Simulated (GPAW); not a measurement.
Runs of GPAW 26.7.0 on TaSe2. The structure is trigonal, space group P-3m1 (No. 164). Conventional cell: a = 3.510 Å, b = 3.510 Å, c = 6.600 Å, α = 90.00°, β = 90.00°, γ = 120.00°. Ta (site symmetry -3m) has 6 Se at 2.60 Å as nearest neighbours. Se (site symmetry 3m) is surrounded by 3 Ta at 2.60 Å. The cell is a database's computed one.

```csv
task,level,potentials or basis,spin,cell,k mesh,smearing,band path,band points,spin axis theta (degrees),spin axis phi (degrees),eigensolver,gap on the mesh (eV),pressure (GPa),relaxed volume (Å³/atom),largest force (eV/Å)
band structure,r2SCAN,"GPAW PAW data sets (gpaw-data 1.2.1), pw","SOC, no magnetisation",as given,7 × 7 × 3,fermi-dirac 0.05 eV,"GMKGALHA,LM,KH",80,90,0,-,-,0.0,-,0.04
single point,PBEsol,"PAW data sets generated in the run's folder for this functional, pw",off,as given,9 × 9 × 4,gaussian 0.05 eV,-,-,-,-,-,none,-2.5,-,0.06
relaxation of cell and atoms,BLYP+D3(BJ),"PAW data sets generated in the run's folder for this functional, pw",off,relaxed,9 × 9 × 4,fermi-dirac 0.05 eV,-,-,-,-,davidson,none,0.4,(b),-
relaxation of cell and atoms,revPBE+D4,"the program's PAW data sets (release 1.2.1) made for this functional, pw",off,relaxed,9 × 9 × 4,fermi-dirac 0.05 eV,-,-,-,-,-,none,0.0,(a),-
band structure,PBEsol,"PAW data sets generated in the run's folder for this functional, pw",off,as given,9 × 9 × 4,fermi-dirac 0.05 eV,"GMKGALHA,LM,KH",60,-,-,-,-,-2.5,-,0.05
```

Alike in all rows: cutoff (eV) 600.

Q: Estimate the missing entries.

A: (a) 21.08; (b) 20.79.

Caveats: this functional lacks dispersion, which binds the layers, so the pressure and a relaxed spacing across them are unreliable (some runs); the real-space grid changes only in steps as the cell moves (some runs); spin-orbit coupling was added after a scalar SCF, so levels and gaps hold it while energy, forces, pressure and moments don't (some runs); this program's spin-orbit splittings come out too wide for heavy elements (some runs); the PAW data sets were made with another functional, which shifts forces and pressure a little (some runs); spin-orbit coupling is left out, which moves the levels of the heavy elements (some runs).

A k mesh can miss the band edges, and rows without SOC leave out spin-orbit coupling on Se, Ta.

A gap of «none» marks a metal or a gap under the smearing width.

Runs at the PBE level aren't shown here.

Wall time of the runs with 3 atoms in the input: PBEsol single point, 35 s; PBEsol band structure, 70 s; r2SCAN band structure, 2.4 min; BLYP+D3(BJ) cell relaxation, 8.5 min; revPBE+D4 cell relaxation, 13 min. They ran on one thread of Arm Neoverse V2. The times give a sense of scale, and aren't a controlled comparison. The hosts were shared with other jobs, which can slow a run.
